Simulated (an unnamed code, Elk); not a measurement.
How settings move the results for InSb

```
CELL_PARAMETERS angstrom
2.91900 0.00000 0.00000
0.00000 5.61800 0.00000
0.00000 0.00000 3.06600
ATOMIC_POSITIONS crystal
In 0.00000 0.00000 0.00000
Sb 0.00000 0.50000 0.75000
```

Atoms are numbered in the order listed.

The conventional cell has a = 2.919 Å, b = 5.618 Å, c = 3.066 Å, α = 90.00°, β = 90.00°, γ = 90.00°. Around In (atom 1) lie 2 Sb at 2.91 Å and 4 In at 2.92 to 3.07 Å. Sb (atom 2) has 2 In at 2.91 Å and 4 Sb at 2.92 to 3.07 Å as nearest neighbours.

The geometry is COD entry 1540804, unchecked; take it as a test cell. Its inner coordinates are ideal values, not refined ones.

No spin–orbit coupling, which matters for the heavy atoms here.

Sphere radii of the base run: In 2.54, Sb 2.54 bohr.

Level of theory: DFT, PBE, all-electron APW+lo, Dirac cores, scalar-relativistic bands (Elk 11.2.3 with local patches).

Numerical set-up: a Γ-centred 10×5×9 k mesh, Fermi–Dirac smearing of 0.0272 eV, R·Kmax = 8 on the mean sphere radius, lmax = 10, no spin polarisation; the unnamed code's LAPW agrees with Elk's plain run of this crystal in finding no gap (where the two part, Elk's levels and gaps are left out). One setting is then changed at a time.

The energy still moves near the base value, so the base itself isn't converged in absolute energy; differences converge sooner.

```csv
rgkmax,free energy less the base's (meV/atom),In1 1s below the Fermi level (eV),charge in the sphere of In1 (e),loops,basis size at Γ
8.0 (base),0.0,27733.32,47.288,18,203
5,2802,27732.55,47.220,16,79
6,923,27733.11,47.258,16,99
7,217,27733.28,47.280,17,157
7.5,76.4,27733.31,47.285,18,181
8.5,-39.0,27733.33,47.290,18,233
```

Wall time with 2 atoms in the input: unnamed code, 2.2 min, on one thread (processor not recorded). The unnamed code was a development build.
